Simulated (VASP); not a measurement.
The system is SrSi3Au.

```
CELL_PARAMETERS angstrom
-2.21381 2.21381 4.95485
2.21381 -2.21381 4.95485
2.21381 2.21381 -4.95485
ATOMIC_POSITIONS crystal
Au 0.63324 0.63324 0.00000
Sr 0.99907 0.99907 0.00000
Si 0.75583 0.25583 0.50000
Si 0.25583 0.75583 0.50000
Si 0.37854 0.37854 0.00000
```

The cell is a database's computed one.

* Program: VASP 6.6.1
* Task: relaxation of cell and atoms
* Functional: PW91
* Potentials or basis: VASP PAW PBE potentials, release 64 (Au, Sr_sv, Si)
* Cutoff: 600 eV
* k mesh: 9 × 9 × 9
* Occupations: fermi-dirac, width 0.05 eV
* Spin: no spin polarisation

At the start: pressure 1.8 GPa; volume 19.43 Å³/atom.

**Question.** Where does the relaxation end?

**Answer.** Over 6 steps the energy falls by 2.5 meV/atom and the volume is 19.83 Å³/atom (+2.1 %); space group I4mm (No. 107, to 0.05 Å).

The path:
| step | energy change (eV) | largest force (eV/Å) | pressure (GPa) | volume (Å³) |
| --- | --- | --- | --- | --- |
| 1 | 0.0000 | 0.1115 | 1.81 | 97.13 |
| 2 | -0.0088 | 0.0151 | -0.89 | 100.24 |
| 3 | -0.0117 | 0.0268 | -0.03 | 99.18 |
| 4 | -0.0121 | 0.0309 | -0.02 | 99.17 |
| 5 | -0.0124 | 0.0398 | 0.00 | 99.15 |
| 6 | -0.0125 | 0.0123 | -0.01 | 99.14 |

Final structure:
```xyz
5
Lattice="-2.2220 2.2220 5.0197 2.2220 -2.2220 5.0197 2.2220 2.2220 -5.0197" Properties=species:S:1:pos:R:3 pbc="T T T"
Au    0.0000    0.0000    6.3466
Sr    2.2220    2.2220    5.0114
Si    0.0000    2.2220    2.5699
Si    2.2220    0.0000    2.5699
Si    0.0000    0.0000    3.8068
```

Caveat: the PAW data sets were made with another functional, which shifts forces and pressure a little.

Run time: the PW91 cell relaxation behind this (5 atoms in its input) took 6.9 min of wall time on one MPI rank of Intel Xeon 6975P-C (Granite Rapids). Command: `mpirun -np 1 vasp_std > vasp.out`. The host was shared with other jobs, which can slow a run.
